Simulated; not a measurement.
The system is Sr2NiTeO6.

```xyz
10
Lattice="4.8245 -2.8065 0.0000 4.8245 2.8065 0.0000 -3.2274 0.0000 4.5532" Properties=species:S:1:pos:R:3 pbc="T T T"
Te    0.0000    0.0000    0.0000
Sr    6.4299    0.0000    1.1383
Sr   -0.0083    0.0000    3.4149
Ni   -1.6137    0.0000    2.2766
O     2.3569    1.4605    3.4527
O     4.0647    1.4605    1.1005
O     4.0647   -1.4605    1.1005
O     2.3569   -1.4605    3.4527
O     4.8676    0.0000    3.4513
O     1.5540    0.0000    1.1019
```

| Item | Value |
| --- | --- |
| Program | unnamed code |
| Task | single point |
| Functional | PBE |
| Potentials or basis | built-in PAW |
| Cutoff | 420 eV (not typed: the program's choice for these potentials) |
| k mesh | 6 × 6 × 6 |
| Occupations | fermi-dirac, width 0.05 eV |
| Spin | collinear spin, ferromagnetic start |
| Starting moments | [0.0, 0.0, 0.0, 1.0, 0.0, 0.0, 0.0, 0.0, 0.0, 0.0] μB |

On this cell: pressure 26.1 GPa; largest force 10.242 eV/Å; net moment 0.00 μB per cell; band gap on the k mesh none (metal or under the smearing width).

The same run follows on a disturbed copy (atoms moved at random, drawn with an rms of 0.05 Å):

```
CELL_PARAMETERS angstrom
4.82450 -2.80650 0.00000
4.82450 2.80650 0.00000
-3.22741 0.00000 4.55317
ATOMIC_POSITIONS crystal
Te 0.99380 0.00413 0.99958
Sr 0.74391 0.75367 0.25198
Sr 0.24931 0.25538 0.75510
Ni 0.99936 0.99502 0.49571
O 0.23991 0.76458 0.75732
O 0.24570 0.76277 0.24180
O 0.77619 0.25188 0.25392
O 0.75670 0.23171 0.76187
O 0.76262 0.75893 0.75506
O 0.23891 0.23809 0.23334
```

What changes?

The energy (extrapolated to zero smearing) moves by -11.4 meV/atom; pressure 27.3 GPa; largest force 10.398 eV/Å; net moment 0.00 μB per cell; band gap on the k mesh none (metal or under the smearing width).

Forces on the atoms (eV/Å):
```
Te   0.340 -2.079  0.317
Sr  -8.546  0.203 -5.920
Sr   7.376  0.175  5.318
Ni   1.138 -0.222  0.760
O    0.699 -0.028 -1.149
O   -1.093  0.011  1.215
O   -1.746  0.608  1.476
O    1.893  1.355 -2.363
O   -0.506  0.029  0.263
O    0.444 -0.053  0.083
```

Stress tensor (GPa, compression positive):
```
46.56  0.81 23.50
 0.81  6.63 -1.75
23.50 -1.75 28.78
```

Caveats: semilocal functionals often make such compounds metallic where correlation or magnetic order opens a gap, which also shifts bond lengths; the starting moments weren't kept; so large a pressure means that the cell lies far from this level's equilibrium, or that cutoff or potentials fall short (some runs); forces of over 1 eV/Å show positions far from the minimum, so gaps and moduli don't describe the material at rest (some runs).

Timing: of two timed runs behind this (PBE single point; inputs of 10 atoms), the shorter took 35 s of wall time and the longer 1.7 min, on 4 threads of Arm Neoverse V1. Launch command: `dft run input.yaml --threads 4 --pin off --max-ram 11264MiB --backend cpu --events-out ev --progress --plain --runs-dir out`. The hosts were shared, so the times are rough. The program was a development build.
